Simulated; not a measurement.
Density of states of LiZn (Fd-3m, a = 6.055 Å, b = 6.055 Å, c = 6.055 Å, α = 90.00°, β = 90.00°, γ = 90.00°), in states per eV and primitive cell, averaged over bins of 0.3 eV. The calculation used DFT PBEsol, scalar-relativistic, plane waves, PAW.

Cutoff 420 eV; k points 12×12×12 on the computed 4-atom cell (Γ-centred); Gaussian smearing, width 0.10 eV; no spin polarisation.

The cell is relaxed at this level. The states (both spins) are summed by tetrahedra on a 18×18×18 mesh at the self-consistent density. Energies are bin centres; the table starts no lower than −8 eV and ends at 6 eV, or lower where the solved bands end.

It is a metal at this level.

```tsv
E − E_F (eV)	total	Zn 3d	Zn 4s	Li 2s	Li 1s
-7.70	0.26	0.02	0.11	0.12	0.01
-7.40	21.12	20.27	0.47	0.32	0.02
-7.10	19.61	18.57	0.84	0.16	0.01
-6.80	18.12	17.70	0.20	0.19	0.01
-6.50	8.84	8.56	0.12	0.14	0.01
-6.20	0.73	0.29	0.24	0.19	0.01
-5.90	0.79	0.21	0.35	0.21	0.01
-5.60	1.00	0.22	0.56	0.20	0.01
-5.30	1.03	0.18	0.68	0.16	0.00
-5.00	0.79	0.10	0.57	0.10	0.00
-4.70	0.60	0.06	0.46	0.06	0.00
-4.40	0.40	0.03	0.32	0.04	0.00
-4.10	0.07	0.01	0.06	0.01	0.00
-3.80	0.46	0.02	0.30	0.12	0.00
-3.50	1.46	0.04	0.85	0.49	0.00
-3.20	0.97	0.03	0.59	0.28	0.00
-2.90	0.69	0.02	0.43	0.17	0.00
-2.60	0.54	0.01	0.34	0.12	0.00
-2.30	0.44	0.01	0.27	0.09	0.00
-2.00	0.43	0.01	0.23	0.12	0.00
-1.70	1.22	0.02	0.25	0.71	0.00
-1.40	1.24	0.02	0.28	0.58	0.00
-1.10	1.42	0.02	0.27	0.51	0.00
-0.80	1.53	0.02	0.25	0.44	0.00
-0.50	1.41	0.02	0.22	0.35	0.01
-0.20	1.31	0.01	0.19	0.28	0.01
0.10	1.18	0.01	0.16	0.21	0.00
0.40	1.08	0.01	0.13	0.16	0.00
0.70	0.96	0.01	0.11	0.12	0.00
1.00	0.85	0.01	0.09	0.08	0.00
1.30	0.73	0.00	0.07	0.06	0.00
1.60	0.61	0.00	0.06	0.04	0.00
1.90	0.46	0.00	0.05	0.02	0.00
2.20	0.33	0.00	0.04	0.01	0.00
2.50	0.25	0.00	0.03	0.01	0.00
2.80	0.19	0.00	0.03	0.01	0.00
3.10	1.08	0.02	0.23	0.58	0.01
3.40	2.33	0.02	0.40	0.82	0.02
3.70	2.25	0.02	0.34	0.58	0.01
4.00	2.01	0.01	0.27	0.34	0.01
4.30	1.53	0.01	0.21	0.21	0.01
4.60	1.52	0.01	0.18	0.18	0.01
4.90	1.40	0.01	0.13	0.15	0.00
5.20	1.41	0.00	0.09	0.13	0.00
5.50	1.25	0.00	0.08	0.11	0.00
5.80	1.24	0.00	0.07	0.11	0.00
```

The columns after the total are the Löwdin projections on the occupied valence shells of the potentials. The rest of the total lies in shells that are empty in the free atom, which aren't projected, and between the atoms.

Cost: 3 timed runs behind this took 0.83 to 51 s of wall time each, on 1 to 4 threads of Arm Neoverse V1 (where recorded). Of these: PBEsol single point, 51 s on one thread. Launch command of the longest: `dft run input.yaml --threads 1 --pin off --max-ram 2560MiB --backend cpu --events-out ev --progress --plain --runs-dir out`. Some hosts were shared with other jobs. The program was a development build.
